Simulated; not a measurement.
TaCuN2: the effect of functional

The system is TaCuN2.

```xyz
4
Lattice="1.5784 0.9113 5.8512 -1.5784 0.9113 5.8512 0.0000 -1.8226 5.8512" Properties=species:S:1:pos:R:3 pbc="T T T"
Ta    0.0000    0.0000    8.7767
Cu    0.0000    0.0000    0.0000
N     0.0000    0.0000   15.4646
N     0.0000    0.0000    2.0889
```

The cell isn't the ideal one: volume scaled by 1.02.

Alike in all runs:

```yaml
Program: an electronic-structure code
Task: single point
Potentials_or_basis: all-electron LAPW, scalar-relativistic
Basis_error_allowed: 0.002 eV/atom
k_mesh: 10 × 10 × 10
Occupations: fermi-dirac, width 0.05 eV
Spin: no spin polarisation
```

| functional | cutoff | gap on the mesh (eV) | pressure (GPa) | largest force (eV/Å) |
| --- | --- | --- | --- | --- |
| LDA | 408 eV (chosen from the basis error) | ? | ? | ? |
| PBEsol | 408 eV (chosen from the basis error) | 0.94 | 12.2 | 5.96 |
| r2SCAN | 409 eV (chosen from the basis error) | 1.32 | 15.3 | 6.26 |

**Question.** What does the run with functional LDA give?

**Answer.** gap on the mesh 0.92 eV; pressure 7.3 GPa; largest force 5.87 eV/Å.

Caveats: spin-orbit coupling is left out, which moves the levels of the heavy elements; forces of over 1 eV/Å show positions far from the minimum, so gaps and moduli don't describe the material at rest.

A k mesh can miss the band edges.

Wall-clock times with 4 atoms in the input: PBEsol single point, 46 s; LDA single point, 52 s; r2SCAN single point, 53 s. They ran on 2 threads of Intel Xeon Platinum 8488C (Sapphire Rapids). The times give a sense of scale, and aren't a controlled comparison. The hosts were shared, so the times are rough. The program was a development build.
